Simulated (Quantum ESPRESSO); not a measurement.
# Ag2S (Fm-3m) in Quantum ESPRESSO: phonon dispersion with LDA

Aim: the phonon dispersion of Ag2S with LDA.

All numbers are computed with Quantum ESPRESSO 7.5; they aren't measurements. Logs are shortened: lines on timing, memory, paths and dates and some standing lists are left out, and cuts for length are marked.

### Step 1. Starting point

The structure is cubic, space group Fm-3m (No. 225). The conventional cell has a = 6.248 Å, b = 6.248 Å, c = 6.248 Å, α = 90.00°, β = 90.00°, γ = 90.00°. Ag (site symmetry -43m) has 4 S at 2.71 Å as nearest neighbours. Around S (site symmetry m-3m) lie 8 Ag at 2.71 Å.

The cell is a database's computed one.

### Step 2. Phonon dispersion, LDA

pw.in reads:

```
&CONTROL
  calculation = 'scf'
  prefix = 'pwscf'
  outdir = './tmp'
  pseudo_dir = './pseudo'
  tprnfor = .true.
  tstress = .true.
  disk_io = 'low'
/
&SYSTEM
  ibrav = 0
  nat = 3
  ntyp = 2
  ecutwfc = 36
  ecutrho = 216
  nbnd = 21
  occupations = 'smearing'
  smearing = 'gaussian'
  degauss = 0.01469973
/
&ELECTRONS
  conv_thr = 6d-10
  electron_maxstep = 120
  mixing_beta = 0.5
/
ATOMIC_SPECIES
Ag   107.8682 Ag.LDA_PW-JTH.UPF
S     32.0600 S.LDA_PW-JTH.UPF
CELL_PARAMETERS angstrom
   0.0000000000    3.1239880000    3.1239880000
   3.1239880000    0.0000000000    3.1239880000
   3.1239880000    3.1239880000    0.0000000000
ATOMIC_POSITIONS crystal
Ag     0.2500000000    0.2500000000    0.2500000000
Ag     0.7500000000    0.7500000000    0.7500000000
S      0.0000000000    0.0000000000    0.0000000000
K_POINTS automatic
6 6 6 0 0 0
```

relax.in reads:

```
&CONTROL
  calculation = 'vc-relax'
  prefix = 'pwscf'
  outdir = './tmp'
  pseudo_dir = './pseudo'
  tprnfor = .true.
  tstress = .true.
  disk_io = 'low'
  nstep = 40
  forc_conv_thr = 0.0001
  etot_conv_thr = 1d-06
/
&SYSTEM
  ibrav = 0
  nat = 3
  ntyp = 2
  ecutwfc = 36
  ecutrho = 216
  nbnd = 21
  occupations = 'smearing'
  smearing = 'gaussian'
  degauss = 0.01469973
/
&ELECTRONS
  conv_thr = 6d-10
  electron_maxstep = 120
  mixing_beta = 0.5
/
&IONS
  ion_dynamics = 'bfgs'
/
&CELL
  cell_dynamics = 'bfgs'
  press = 0
  press_conv_thr = 0.2
/
ATOMIC_SPECIES
Ag   107.8682 Ag.LDA_PW-JTH.UPF
S     32.0600 S.LDA_PW-JTH.UPF
CELL_PARAMETERS angstrom
   0.0000000000    3.1239880000    3.1239880000
   3.1239880000    0.0000000000    3.1239880000
   3.1239880000    3.1239880000    0.0000000000
ATOMIC_POSITIONS crystal
Ag     0.2500000000    0.2500000000    0.2500000000
Ag     0.7500000000    0.7500000000    0.7500000000
S      0.0000000000    0.0000000000    0.0000000000
K_POINTS automatic
6 6 6 0 0 0
```

scf2.in reads:

```
&CONTROL
  calculation = 'scf'
  prefix = 'pwscf'
  outdir = './tmp'
  pseudo_dir = './pseudo'
  tprnfor = .true.
  tstress = .true.
  disk_io = 'low'
/
&SYSTEM
  ibrav = 0
  nat = 3
  ntyp = 2
  ecutwfc = 36
  ecutrho = 216
  nbnd = 21
  occupations = 'smearing'
  smearing = 'gaussian'
  degauss = 0.01469973
/
&ELECTRONS
  conv_thr = 1d-13
  electron_maxstep = 120
  mixing_beta = 0.5
  startingpot = 'file'
  startingwfc = 'file'
/
ATOMIC_SPECIES
Ag   107.8682 Ag.LDA_PW-JTH.UPF
S     32.0600 S.LDA_PW-JTH.UPF
CELL_PARAMETERS angstrom
   0.0000000000    3.0077341813    3.0077341813
   3.0077341813    0.0000000000    3.0077341813
   3.0077341813    3.0077341813    0.0000000000
ATOMIC_POSITIONS crystal
Ag     0.2500000000    0.2500000000    0.2500000000
Ag     0.7500000000    0.7500000000    0.7500000000
S      0.0000000000    0.0000000000    0.0000000000
K_POINTS automatic
6 6 6 0 0 0
```

ph.in reads:

```
phonon_bands of Ag2S
&INPUTPH
  prefix = 'pwscf'
  outdir = './tmp'
  tr2_ph = 1d-16
  fildyn = 'dyn'
  niter_ph = 60
  alpha_mix(1) = 0.4
  ldisp = .true.
  nq1 = 2
  nq2 = 2
  nq3 = 2
/
```

q2r.in reads:

```
&INPUT
  fildyn = 'dyn'
  zasr = 'crystal'
  flfrc = 'fc'
/
```

matdyn.in reads:

```
&INPUT
  asr = 'crystal'
  flfrc = 'fc'
  flfrq = 'freq'
  q_in_cryst_coord = .true.
  flvec = ' '
/
80
 0.0000000000  0.0000000000  0.0000000000
 0.0454545455  0.0000000000  0.0454545455
 0.0909090909  0.0000000000  0.0909090909
 0.1363636364  0.0000000000  0.1363636364
 0.1818181818  0.0000000000  0.1818181818
 0.2272727273  0.0000000000  0.2272727273
 0.2727272727  0.0000000000  0.2727272727
 0.3181818182  0.0000000000  0.3181818182
 0.3636363636  0.0000000000  0.3636363636
 0.4090909091  0.0000000000  0.4090909091
 0.4545454545  0.0000000000  0.4545454545
 0.5000000000  0.0000000000  0.5000000000
 0.5000000000  0.0500000000  0.5500000000
 0.5000000000  0.1000000000  0.6000000000
 0.5000000000  0.1500000000  0.6500000000
 0.5000000000  0.2000000000  0.7000000000
 0.5000000000  0.2500000000  0.7500000000
 0.4687500000  0.2812500000  0.7500000000
 0.4375000000  0.3125000000  0.7500000000
 0.4062500000  0.3437500000  0.7500000000
 0.3750000000  0.3750000000  0.7500000000
 0.3461538462  0.3461538462  0.6923076923
 0.3173076923  0.3173076923  0.6346153846
 0.2884615385  0.2884615385  0.5769230769
 0.2596153846  0.2596153846  0.5192307692
 0.2307692308  0.2307692308  0.4615384615
 0.2019230769  0.2019230769  0.4038461538
 0.1730769231  0.1730769231  0.3461538462
 0.1442307692  0.1442307692  0.2884615385
 0.1153846154  0.1153846154  0.2307692308
 0.0865384615  0.0865384615  0.1730769231
 0.0576923077  0.0576923077  0.1153846154
 0.0288461538  0.0288461538  0.0576923077
 0.0000000000  0.0000000000  0.0000000000
 0.0454545455  0.0454545455  0.0454545455
 0.0909090909  0.0909090909  0.0909090909
 0.1363636364  0.1363636364  0.1363636364
 0.1818181818  0.1818181818  0.1818181818
 0.2272727273  0.2272727273  0.2272727273
 0.2727272727  0.2727272727  0.2727272727
 0.3181818182  0.3181818182  0.3181818182
 0.3636363636  0.3636363636  0.3636363636
 0.4090909091  0.4090909091  0.4090909091
 0.4545454545  0.4545454545  0.4545454545
 0.5000000000  0.5000000000  0.5000000000
 0.5178571429  0.4642857143  0.5178571429
 0.5357142857  0.4285714286  0.5357142857
 0.5535714286  0.3928571429  0.5535714286
 0.5714285714  0.3571428571  0.5714285714
 0.5892857143  0.3214285714  0.5892857143
 0.6071428571  0.2857142857  0.6071428571
 0.6250000000  0.2500000000  0.6250000000
 0.5937500000  0.2500000000  0.6562500000
 0.5625000000  0.2500000000  0.6875000000
 0.5312500000  0.2500000000  0.7187500000
 0.5000000000  0.2500000000  0.7500000000
 0.5000000000  0.2750000000  0.7250000000
 0.5000000000  0.3000000000  0.7000000000
 0.5000000000  0.3250000000  0.6750000000
 0.5000000000  0.3500000000  0.6500000000
 0.5000000000  0.3750000000  0.6250000000
 0.5000000000  0.4000000000  0.6000000000
 0.5000000000  0.4250000000  0.5750000000
 0.5000000000  0.4500000000  0.5500000000
 0.5000000000  0.4750000000  0.5250000000
 0.5000000000  0.5000000000  0.5000000000
 0.4861111111  0.4861111111  0.5277777778
 0.4722222222  0.4722222222  0.5555555556
 0.4583333333  0.4583333333  0.5833333333
 0.4444444444  0.4444444444  0.6111111111
 0.4305555556  0.4305555556  0.6388888889
 0.4166666667  0.4166666667  0.6666666667
 0.4027777778  0.4027777778  0.6944444444
 0.3888888889  0.3888888889  0.7222222222
 0.3750000000  0.3750000000  0.7500000000
 0.6250000000  0.2500000000  0.6250000000
 0.5937500000  0.1875000000  0.5937500000
 0.5625000000  0.1250000000  0.5625000000
 0.5312500000  0.0625000000  0.5312500000
 0.5000000000  0.0000000000  0.5000000000
```

matdyn_dos.in reads:

```
&INPUT
  asr = 'crystal'
  flfrc = 'fc'
  dos = .true.
  fldos = 'phdos'
  nk1 = 9
  nk2 = 9
  nk3 = 9
  deltaE = 1
  flvec = ' '
  flfrq = ' '
/
```

Potentials or basis: JTH 2.0 LDA.

On the command line:

```console
$ OMP_NUM_THREADS=1 pw.x -in pw.in > pw.out
$ OMP_NUM_THREADS=1 pw.x -in relax.in > relax.out
$ OMP_NUM_THREADS=1 pw.x -in scf2.in > scf2.out
$ OMP_NUM_THREADS=1 ph.x -in ph.in > ph.out
$ OMP_NUM_THREADS=1 q2r.x -in q2r.in > q2r.out
$ OMP_NUM_THREADS=1 matdyn.x -in matdyn.in > matdyn.out
$ OMP_NUM_THREADS=1 matdyn.x -in matdyn_dos.in > matdyn_dos.out
```

pw.out:

```text
This program is part of the open-source Quantum ESPRESSO suite
     for quantum simulation of materials; please cite
         "P. Giannozzi et al., J. Phys.:Condens. Matter 21 395502 (2009);
         "P. Giannozzi et al., J. Phys.:Condens. Matter 29 465901 (2017);
         "P. Giannozzi et al., J. Chem. Phys. 152 154105 (2020);
     in publications or presentations arising from this work. More details at

     file Ag.LDA_PW-JTH.UPF: wavefunction(s)  0S 5P 0P 4D 0D renormalized
     file S.LDA_PW-JTH.UPF: wavefunction(s)  3S 0S 3P 0P renormalized
     Message from routine setup:
     using ibrav=0 with symmetry is DISCOURAGED, use correct ibrav instead

     G-vector sticks info
     --------------------
     sticks:   dense  smooth     PW     G-vecs:    dense   smooth      PW
     Sum        1039     685    211                22123    12039    2085

     Using Slab Decomposition

     bravais-lattice index     =            0
     lattice parameter (alat)  =       8.3488  a.u.
     unit-cell volume          =     411.4856 (a.u.)^3
     number of atoms/cell      =            3
     number of atomic types    =            2
     number of electrons       =        28.00
     number of Kohn-Sham states=           21
     kinetic-energy cutoff     =      36.0000  Ry
     charge density cutoff     =     216.0000  Ry
     scf convergence threshold =      6.0E-10
     mixing beta               =       0.5000
     number of iterations used =            8  plain     mixing
     Exchange-correlation= SLA PW NOGX NOGC
                           (   1   4   0   0   0   0   0)

     celldm(1)=   8.348784  celldm(2)=   0.000000  celldm(3)=   0.000000
     celldm(4)=   0.000000  celldm(5)=   0.000000  celldm(6)=   0.000000

     crystal axes: (cart. coord. in units of alat)
               a(1) = (   0.000000   0.707107   0.707107 )
               a(2) = (   0.707107   0.000000   0.707107 )
               a(3) = (   0.707107   0.707107   0.000000 )

     reciprocal axes: (cart. coord. in units 2 pi/alat)
               b(1) = ( -0.707107  0.707107  0.707107 )
               b(2) = (  0.707107 -0.707107  0.707107 )
               b(3) = (  0.707107  0.707107 -0.707107 )

     PseudoPot. # 1 for Ag read from file:
     Ag.LDA_PW-JTH.UPF
     Pseudo is Projector augmented-wave + core cor, Zval = 11.0
     Generated using ATOMPAW code
     Shape of augmentation charge: BESSEL
     Using radial grid of 1085 points,  6 beta functions with:
                l(1) =   0
                l(2) =   0
                l(3) =   1
                l(4) =   1
                l(5) =   2
                l(6) =   2
     Q(r) pseudized with 0 coefficients

     PseudoPot. # 2 for S  read from file:
     S.LDA_PW-JTH.UPF
     Pseudo is Projector augmented-wave + core cor, Zval =  6.0
     Generated using ATOMPAW code
     Shape of augmentation charge: SINC**2
     Using radial grid of  999 points,  4 beta functions with:
                l(1) =   0
                l(2) =   0
                l(3) =   1
                l(4) =   1
     Q(r) pseudized with 0 coefficients

     atomic species   valence    mass     pseudopotential
     Ag               11.00   107.86820     Ag( 1.00)
     S                 6.00    32.06000     S ( 1.00)

     48 Sym. Ops., with inversion, found

   Cartesian axes

     site n.     atom                  positions (alat units)
         1        Ag     tau(   1) = (   0.3535534   0.3535534   0.3535534  )
         2        Ag     tau(   2) = (   1.0606602   1.0606602   1.0606602  )
         3        S      tau(   3) = (   0.0000000   0.0000000   0.0000000  )

     number of k points=    16  Gaussian smearing, width (Ry)=  0.0147
                       cart. coord. in units 2pi/alat
        k(    1) = (   0.0000000   0.0000000   0.0000000), wk =   0.0092593
        k(    2) = (   0.1178511   0.1178511  -0.1178511), wk =   0.0740741
        k(    3) = (   0.2357023   0.2357023  -0.2357023), wk =   0.0740741
        k(    4) = (  -0.3535534  -0.3535534   0.3535534), wk =   0.0370370
        k(    5) = (   0.2357023   0.0000000  -0.0000000), wk =   0.0555556
        k(    6) = (   0.3535534   0.1178511  -0.1178511), wk =   0.2222222
[... 8 lines left out ...]
        k(   15) = (  -0.1178511  -0.3535534   0.5892557), wk =   0.2222222
        k(   16) = (  -0.7071068   0.2357023   0.0000000), wk =   0.1111111

     Dense  grid:    22123 G-vectors     FFT dimensions: (  40,  40,  40)

     Smooth grid:    12039 G-vectors     FFT dimensions: (  32,  32,  32)

     Check: negative core charge=   -0.000002

     Initial potential from superposition of free atoms

     starting charge      27.9993, renormalised to      28.0000

     negative rho (up, down):  4.701E-02 0.000E+00
     Starting wfcs are   44 randomized atomic wfcs

     Self-consistent Calculation

     iteration #  1     ecut=    36.00 Ry     beta= 0.50
     Davidson diagonalization with overlap
     ethr =  1.00E-02,  avg # of iterations =  5.2

     Threshold (ethr) on eigenvalues was too large:
     Diagonalizing with lowered threshold

     Davidson diagonalization with overlap
     ethr =  3.98E-04,  avg # of iterations =  2.4

     negative rho (up, down):  4.944E-02 0.000E+00

     total energy              =    -754.80581059 Ry
     estimated scf accuracy    <       0.11113091 Ry

     iteration #  2     ecut=    36.00 Ry     beta= 0.50
     Davidson diagonalization with overlap
     ethr =  3.97E-04,  avg # of iterations =  2.0
[... 60 lines left out ...]
     iteration #  9     ecut=    36.00 Ry     beta= 0.50
     Davidson diagonalization with overlap
     ethr =  2.56E-12,  avg # of iterations =  2.9

     negative rho (up, down):  4.918E-02 0.000E+00

     End of self-consistent calculation

          k = 0.0000 0.0000 0.0000 (  1459 PWs)   bands (ev):

    -4.5807   3.0121   3.0121   3.0121   3.9126   3.9126   5.4915   5.4915
     5.4915   6.0390   6.0390   7.1836   8.5759   8.5759   8.5759  12.8855
    12.8855  12.8855  16.5847  18.9351  18.9351

          k = 0.1179 0.1179-0.1179 (  1489 PWs)   bands (ev):

    -4.4894   2.9790   3.1059   3.1059   4.0303   4.0303   5.3459   5.3956
     5.3956   5.8410   5.8410   6.9048   8.4109   8.4109   8.7643  12.2637
    13.3738  13.3738  17.4019  17.5755  17.5755
[... 31 lines left out ...]
          k =-0.1179-0.3536 0.3536 (  1499 PWs)   bands (ev):

    -4.2060   3.1583   3.4307   3.4696   4.4325   4.7061   4.7199   4.8825
     5.1437   5.2023   5.2677   5.7856   7.2408   7.9206  10.1374  12.8939
    13.1212  14.8632  16.8108  17.7739  18.6415

          k = 0.0000-0.2357 0.2357 (  1498 PWs)   bands (ev):

    -4.3655   2.9436   3.1903   3.3628   4.1224   4.2948   5.0543   5.2709
     5.3250   5.4358   5.7013   6.5746   7.5915   8.2562   9.5638  12.1757
    13.1622  14.3824  16.2307  17.8480  18.8053

          k = 0.4714 0.0000-0.0000 (  1503 PWs)   bands (ev):

    -4.2118   2.5745   3.7433   3.7433   4.0832   4.4940   4.6725   4.9901
     4.9901   5.5553   6.0155   6.5677   7.0376   7.0376  10.3779  11.4662
    14.2495  15.0302  15.0302  18.6121  20.9504
[... 7 lines left out ...]
          k =-0.0000-0.4714 0.4714 (  1516 PWs)   bands (ev):

    -4.1143   3.1511   3.4982   3.6919   4.4358   4.4831   4.8643   5.0802
     5.1386   5.1540   5.2977   5.4206   6.6636   7.3404  11.0063  13.1011
    13.1387  15.5416  15.5595  17.3569  20.0326

          k =-0.7071 0.0000 0.0000 (  1524 PWs)   bands (ev):

    -4.0854   2.5366   4.0441   4.0441   4.1421   4.2833   4.5293   5.0176
     5.0176   5.5736   6.0077   6.3385   6.3385   6.5120  10.7855  11.2724
    14.0004  16.4745  16.4745  19.0338  19.0344

          k =-0.2357-0.4714 0.7071 (  1498 PWs)   bands (ev):

    -4.1778   2.8788   3.5947   3.6666   4.3154   4.5836   4.6881   4.8911
     5.0667   5.4056   5.4924   6.0807   6.8829   7.3214  10.9655  12.1933
    13.1249  15.2719  15.7885  18.4769  19.3286

          k =-0.1179-0.3536 0.5893 (  1512 PWs)   bands (ev):

    -4.1142   3.2446   3.2978   3.7922   4.4806   4.4993   4.7730   4.9760
     5.1957   5.2964   5.3388   5.3769   6.7661   7.0843  11.4097  12.8554
    13.1532  14.5302  16.5810  17.6998  19.3961

          k =-0.7071 0.2357 0.0000 (  1510 PWs)   bands (ev):

    -4.0847   2.8778   3.5981   3.9180   4.3015   4.4459   4.9568   4.9838
     5.1388   5.3091   5.4365   5.8025   6.5488   6.5589  11.9006  12.1142
    13.4497  14.3586  17.0138  18.2899  19.3365

     the Fermi energy is     8.6218 ev

!    total energy              =    -754.84297346 Ry
     total all-electron energy =      -754.842973 Ry
     estimated scf accuracy    <          6.8E-11 Ry
     smearing contrib. (-TS)   =      -0.00052587 Ry
     internal energy E=F+TS    =    -754.84244759 Ry

     The total energy is F=E-TS. E is the sum of the following terms:
     one-electron contribution =     -20.72121446 Ry
     hartree contribution      =      36.17805315 Ry
     xc contribution           =     -73.64701897 Ry
     ewald contribution        =    -148.21915178 Ry
     one-center paw contrib.   =    -548.43311553 Ry

     convergence has been achieved in   9 iterations

     negative rho (up, down):  4.918E-02 0.000E+00

     Forces acting on atoms (cartesian axes, Ry/au):

     atom    1 type  1   force =     0.00000000    0.00000000    0.00000000
     atom    2 type  1   force =     0.00000000    0.00000000    0.00000000
     atom    3 type  2   force =     0.00000000    0.00000000   -0.00000000

     Total force =     0.000000     Total SCF correction =     0.000000

     Computing stress (Cartesian axis) and pressure

     negative rho (up, down):  4.918E-02 0.000E+00
          total   stress  (Ry/bohr**3)                   (kbar)     P=      -80.10
  -0.00054449   0.00000000   0.00000000          -80.10        0.00        0.00
   0.00000000  -0.00054449   0.00000000            0.00      -80.10        0.00
   0.00000000   0.00000000  -0.00054449            0.00        0.00      -80.10

=------------------------------------------------------------------------------=
   JOB DONE.
=------------------------------------------------------------------------------=
```

Wall time 11 min (1 thread of AMD EPYC 7R43 (Zen 3), shared host); peak memory 0.14 GiB.

What came out:

- Free energy: -10270.3431 eV
- Relaxed volume: 18.14 Å³/atom
- Relaxed cell: a = 4.254 Å, b = 4.254 Å, c = 4.254 Å, α = 60.00°, β = 60.00°, γ = 60.00°
- Space group after relaxing (to 0.05 Å): Fm-3m (No. 225)
- Pressure after relaxing: 0.0 GPa
- Band gap on the k mesh: none (metal or under the smearing width)
- Highest phonon frequency: 265 cm⁻¹
- Most unstable mode: 35i cm⁻¹

Step by step:
| step | energy change (eV) | largest force (eV/Å) | pressure (GPa) | volume (Å³) |
| --- | --- | --- | --- | --- |
| 1 | 0.0000 | 0.0000 | -8.01 | 60.98 |
| 2 | -0.1058 | 0.0000 | -5.68 | 58.52 |
| 3 | -0.1826 | 0.0000 | -0.91 | 54.96 |
| 4 | -0.1841 | 0.0000 | 0.15 | 54.33 |
| 5 | -0.1842 | 0.0000 | 0.00 | 54.42 |
| 6 | -0.1842 | 0.0000 | 0.00 | 54.42 |

Final structure:
```
Ag S
1.0
     0.00000    3.00773    3.00773
     3.00773    0.00000    3.00773
     3.00773    3.00773    0.00000
Ag S
2 1
Direct
  0.25000 0.25000 0.25000
  0.75000 0.75000 0.75000
  0.00000 0.00000 0.00000
```

Phonon frequencies in cm⁻¹ (negative: imaginary):
| q point | frequencies |
| --- | --- |
| (0.000, 0.000, 0.000) | -35 -35 -35 0 0 0 87 87 87 |
| (0.318, 0.000, 0.318) | -18 -18 47 47 59 91 192 192 220 |
| (0.500, 0.150, 0.650) | 21 30 43 54 56 103 221 229 253 |
| (0.346, 0.346, 0.692) | 16 43 49 54 58 100 202 241 243 |
| (0.144, 0.144, 0.288) | 21 24 35 40 71 78 104 146 176 |
| (0.091, 0.091, 0.091) | -19 10 10 13 13 40 91 91 105 |
| (0.409, 0.409, 0.409) | 6 6 32 72 72 95 161 161 255 |
| (0.589, 0.321, 0.589) | 17 40 51 55 59 99 197 222 254 |
| (0.500, 0.275, 0.725) | 33 43 48 49 56 100 219 239 242 |
| (0.500, 0.450, 0.550) | 4 22 34 71 71 97 172 176 264 |
| (0.431, 0.431, 0.639) | 17 38 46 61 62 97 188 206 258 |
| (0.562, 0.125, 0.562) | -22 13 42 55 56 106 218 227 258 |

Phonon frequencies at the corners of the path (cm⁻¹, interpolated; i marks imaginary ones):
```tsv
point	frequencies
Γ	35i 35i 35i 0 0 0 87 87 87
X	26i 26i 41 56 56 108 221 221 261
W	34 44 48 48 56 101 221 241 241
K	3 42 43 55 57 102 208 238 248
L	10i 10i 33 74 74 98 167 167 265
U	3 42 43 55 57 102 208 238 248
```

Phonon states per cell in windows of 20 cm⁻¹ (negative: imaginary):
| from (cm⁻¹) | total | Ag | S |
| --- | --- | --- | --- |
| -40 | 0.01 | 0.01 | 0.00 |
| -20 | 0.14 | 0.11 | 0.03 |
| 0 | 0.67 | 0.55 | 0.13 |
| 20 | 1.55 | 1.38 | 0.18 |
| 40 | 1.95 | 1.89 | 0.06 |
| 60 | 0.80 | 0.78 | 0.03 |
| 80 | 0.77 | 0.76 | 0.02 |
| 100 | 0.20 | 0.17 | 0.03 |
| 120 | 0.12 | 0.04 | 0.08 |
| 140 | 0.20 | 0.05 | 0.16 |
| 160 | 0.41 | 0.07 | 0.34 |
| 180 | 0.54 | 0.08 | 0.46 |
| 200 | 0.61 | 0.08 | 0.53 |
| 220 | 0.39 | 0.03 | 0.36 |
| 240 | 0.62 | 0.03 | 0.59 |
| 260 | 0.01 | 0.00 | 0.01 |

Caveat: the mesh is thin for the phonons of a metal; some modes are imaginary; the cutoff is low for these files, which shifts pressure and relaxed volume; the q mesh is small, so phonon branches between its points and thermal values are rough.
